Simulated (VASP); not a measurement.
Here is a VASP 6.6.1 calculation.

Contents of INCAR:

```
SYSTEM = CdTe
PREC = Accurate
ENCUT = 500
EDIFF = 1E-6
ISMEAR = 0
SIGMA = 0.01
LREAL = .FALSE.
LASPH = .TRUE.
NELM = 120
ALGO = Normal
ISIF = 2
LWAVE = .FALSE.
LCHARG = .FALSE.
NBANDS = 16
GGA_COMPAT = .FALSE.
```

The input KPOINTS:

```
Automatic mesh
0
G
  4 4 4
  0 0 0
```

File POSCAR:

```
CdTe
1.0
    0.0000000000      3.2799012430      3.2799012430
    3.2799012430      0.0000000000      3.2799012430
    3.2799012430      3.2799012430      0.0000000000
Cd Te
1 1
Direct
    0.0000000000      0.0000000000      0.0000000000
    0.2500000000      0.2500000000      0.2500000000
```

Potentials or basis: VASP PAW LDA potentials, release 64 (Cd, Te).

Command:

```console
$ cat potpaw_LDA.64/Cd/POTCAR potpaw_LDA.64/Te/POTCAR > POTCAR
$ mpirun -np 1 vasp_std > vasp.out
```

**Question.** Estimate the pressure.

**Answer.** -2.3 GPa.

**Question.** Estimate the band gap on the k mesh.

**Answer.** 0.42 eV, direct.

Caveat: spin-orbit coupling is left out, which moves the levels of the heavy elements.

**The experiment to reproduce.**

From a printed reference work, data compilation, for a bulk crystal of CdTe at 0 K: band gap 1.607 eV.

A measured gap of CdTe is 1.607 eV (0 K; a printed reference work, data compilation); the calculated 0.42 eV misses it by -1.18 eV. So large a miss can be the level of theory's own, or it may mean another phase, state or a wrong row. Spin-orbit coupling on Cd, Te is left out. The value is that of LDA, without temperature or zero-point motion. Semilocal functionals fall short of measured gaps as a rule.

The LDA single point behind this (2 atoms in its input) needed 14 s of wall time on one MPI rank of Intel Xeon 8259CL. The host was shared, so the time is rough.
